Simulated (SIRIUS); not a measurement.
# MoPt (P-6m2) in SIRIUS: reference runs, part 2 of 2

SIRIUS 7.12.0. The steps go on from the part before.

**3. Single point, PBEsol**

The input, sirius.json:

```json
{
  "control": {
    "processing_unit": "cpu",
    "verbosity": 2,
    "num_bands_to_print": 25,
    "print_forces": true,
    "print_stress": true
  },
  "parameters": {
    "electronic_structure_method": "pseudopotential",
    "xc_functionals": ["XC_GGA_X_PBE_SOL", "XC_GGA_C_PBE_SOL"],
    "gk_cutoff": 9.2,
    "pw_cutoff": 18.4,
    "ngridk": [11, 11, 6],
    "shiftk": [0, 0, 0],
    "smearing": "fermi_dirac",
    "smearing_width": 0.0018374661,
    "num_bands": 25,
    "num_mag_dims": 0,
    "num_dft_iter": 100,
    "energy_tol": 1e-08,
    "density_tol": 1e-06
  },
  "iterative_solver": {
    "type": "davidson",
    "min_tolerance": 1e-10
  },
  "mixer": {
    "type": "anderson",
    "beta": 0.7,
    "max_history": 8
  },
  "settings": {
    "tol_ne": 1e-10,
    "pseudo_grid_cutoff": 6.5
  },
  "unit_cell": {
    "lattice_vectors": [
      [5.331814502339, 0.0, 0.0],
      [-2.66590725117, 4.617486807171, 0.0],
      [0.0, 0.0, 8.55495646208]
    ],
    "atom_coordinate_units": "lattice",
    "atom_types": ["Pt", "Mo"],
    "atom_files": {
      "Mo": "Mo.json",
      "Pt": "Pt.json"
    },
    "atoms": {
      "Pt": [
        [0.3333333333, 0.6666666667, 0.5]
      ],
      "Mo": [
        [0.6666666667, 0.3333333333, 0.0]
      ]
    }
  }
}
```

Potentials or basis: PseudoDojo 0.4.1 PBEsol standard (scalar relativistic).

Run with:

```bash
> upf_to_json Mo.upf
> upf_to_json Pt.upf
> OMP_NUM_THREADS=1 sirius.scf --input=sirius.json --output=out.json --task=0
```

The program printed:

```text
[info] SIRIUS version : 7.12.0
[info] number of MPI ranks           : 1
[info] MPI grid                      : 1 1
[info] maximum number of OMP threads : 1
[fft] FFT context for density and potential
[fft] =====================================
[fft]   comm size                             : 1
[fft]   plane wave cutoff                     : 18.4
[fft]   grid size                             : 36 36 54   total : 69984
[fft]   grid limits                           : -17 18   -17 18   -26 27
[fft]   number of G-vectors within the cutoff : 11096
[fft]   local number of G-vectors             : 11096
[fft]   number of G-shells                    : 1178
[fft] FFT context for coarse grid
[fft] =====================================
[fft]   comm size                             : 1
[fft]   plane wave cutoff                     : 18.4
[fft]   grid size                             : 36 36 54   total : 69984
[fft]   grid limits                           : -17 18   -17 18   -26 27
[fft]   number of G-vectors within the cutoff : 11096
[fft]   local number of G-vectors             : 11096
[fft]   number of G-shells                    : 1178
[unit cell] lattice vectors
[unit cell]   a1 :       5.3318145023      0.0000000000      0.0000000000
[unit cell]   a2 :      -2.6659072512      4.6174868072      0.0000000000
[unit cell]   a3 :       0.0000000000      0.0000000000      8.5549564621
[unit cell] reciprocal lattice vectors
[unit cell]   b1 :       1.1784328402      0.6803685175     -0.0000000000
[unit cell]   b2 :       0.0000000000      1.3607370350      0.0000000000
[unit cell]   b3 :       0.0000000000     -0.0000000000      0.7344497117
[unit cell] unit cell volume :       210.61946173 [a.u.^3]
[unit cell] 1/sqrt(omega)    :         0.06890500
[unit cell] MT volume        :         0.00000000 ( 0.00%)
[unit cell] IT volume        :       210.61946173 (100.00%)
[unit cell] number of atom types : 2
[unit cell] type id : 0 symbol : Pt mt_radius :  13.570000 num_atoms : 1
[unit cell] type id : 1 symbol : Mo mt_radius :  16.390000 num_atoms : 1
[unit cell] total number of atoms : 2
[unit cell] number of symmetry classes : 2
[unit cell] number of PAW atoms : 0
[unit cell] atom id  type id  class id             position                      vector_field
[unit cell] ------------------------------------------------------------------------------------------
[unit cell]      0        0        0      0.33333   0.66667   0.50000      0.00000   0.00000   0.00000
[unit cell]      1        1        1      0.66667   0.33333   0.00000      0.00000   0.00000   0.00000
[unit cell] atom id         position (Cartesian, a.u.)
[unit cell] ---------------------------------------------
[... 349 lines left out ...]
[find] one-electron contribution      :     -39.13668727 (Ha),     -78.27337454 (Ry)
[find] hartree contribution           :      29.67684923
[find] xc contribution                :     -33.85942321
[find] ewald contribution             :    -157.52565594
[find] PAW contribution               :       0.00000000
[find] smearing (-TS)                 :      -0.00040674
[find] SCF correction                 :       0.00000097
[find] Total energy                   :    -200.84491623 (Ha),    -401.68983246 (Ry)
[find] Free energy (E-TS)             :    -200.84532296 (Ha),    -401.69064593 (Ry)
[find] band gap (eV)                  :       0.00000000
[find] Efermi                         :       0.80961554
[ground_state] === stress tensor components [kbar] ===
[ground_state] === stress_kin ===
[ground_state] -55522.845914   -0.000000    0.000000
[ground_state]    -0.000000-55522.845917    0.000000
[ground_state]     0.000000    0.000000-54774.127959
[ground_state] === stress_har ===
[ground_state] -14764.065180   -0.000000    0.000000
[ground_state]    -0.000000-14764.065181    0.000000
[ground_state]     0.000000    0.000000-11926.867532
[ground_state] === stress_ewald ===
[ground_state] 72674.087627    0.000000    0.000000
[ground_state]     0.00000072674.087631    0.000000
[ground_state]     0.000000    0.00000074696.266980
[ground_state] === stress_vloc ===
[ground_state] 18166.403918    0.000000    0.000000
[ground_state]     0.00000018166.403919    0.000000
[ground_state]     0.000000    0.00000012591.846528
[ground_state] === stress_xc ===
[ground_state] -8522.669725   -0.000000    0.000000
[ground_state]    -0.000000-8522.669726   -0.000000
[ground_state]     0.000000   -0.000000-8521.255034
[ground_state] === stress_core ===
[ground_state] 20533.866877    0.000000    0.000000
[ground_state]     0.00000020533.866878    0.000000
[ground_state]     0.000000    0.00000020511.626314
[ground_state] === stress_nonloc ===
[ground_state] -32452.727100   -0.000000   -0.000000
[ground_state]    -0.000000-32452.727102    0.000000
[ground_state]    -0.000000    0.000000-32472.955842
[ground_state] === stress_us_nl ===
[ground_state] -32452.727100   -0.000000   -0.000000
[ground_state]    -0.000000-32452.727102    0.000000
[ground_state]    -0.000000    0.000000-32472.955842
[ground_state] === stress_total ===
[ground_state]   112.050503    0.000000   -0.000000
[ground_state]     0.000000  112.050503    0.000000
[ground_state]    -0.000000    0.000000  104.533454
[ground_state] ==== total Forces in Ha/bohr =====
[ground_state] atom:    0, force:      -0.0000000     -0.0000000      0.0000000
[ground_state] atom:    1, force:      -0.0000000      0.0000000      0.0000000
[ground_state] ==== ultrasoft contribution from Qij =====
[ground_state] atom:    0, force:       0.0000000      0.0000000      0.0000000
[ground_state] atom:    1, force:       0.0000000      0.0000000      0.0000000
[ground_state] ==== non-local contribution from Beta-projector =====
[ground_state] atom:    0, force:       0.0000000     -0.0000000      0.0000000
[ground_state] atom:    1, force:       0.0000000      0.0000000      0.0000000
[ground_state] ==== contribution from local potential =====
[ground_state] atom:    0, force:      -0.0000000      0.0000000      0.0000000
[ground_state] atom:    1, force:       0.0000000      0.0000000      0.0000000
[ground_state] ==== contribution from core density =====
[ground_state] atom:    0, force:      -0.0000000      0.0000000      0.0000000
[ground_state] atom:    1, force:       0.0000000      0.0000000      0.0000000
[ground_state] ==== Ewald forces from ions =====
[ground_state] atom:    0, force:      -0.0000000      0.0000000      0.0000000
[ground_state] atom:    1, force:       0.0000000      0.0000000      0.0000000
[~DFT_ground_state] local op. applied: 45309
[~DFT_ground_state] evp. work count: 7457.06
[~DFT_ground_state] number of iterative solver steps: 1802
```

Results:

- Free energy: -5465.2797 eV
- Pressure: -11.0 GPa
- Band gap on the k mesh: none (metal or under the smearing width)
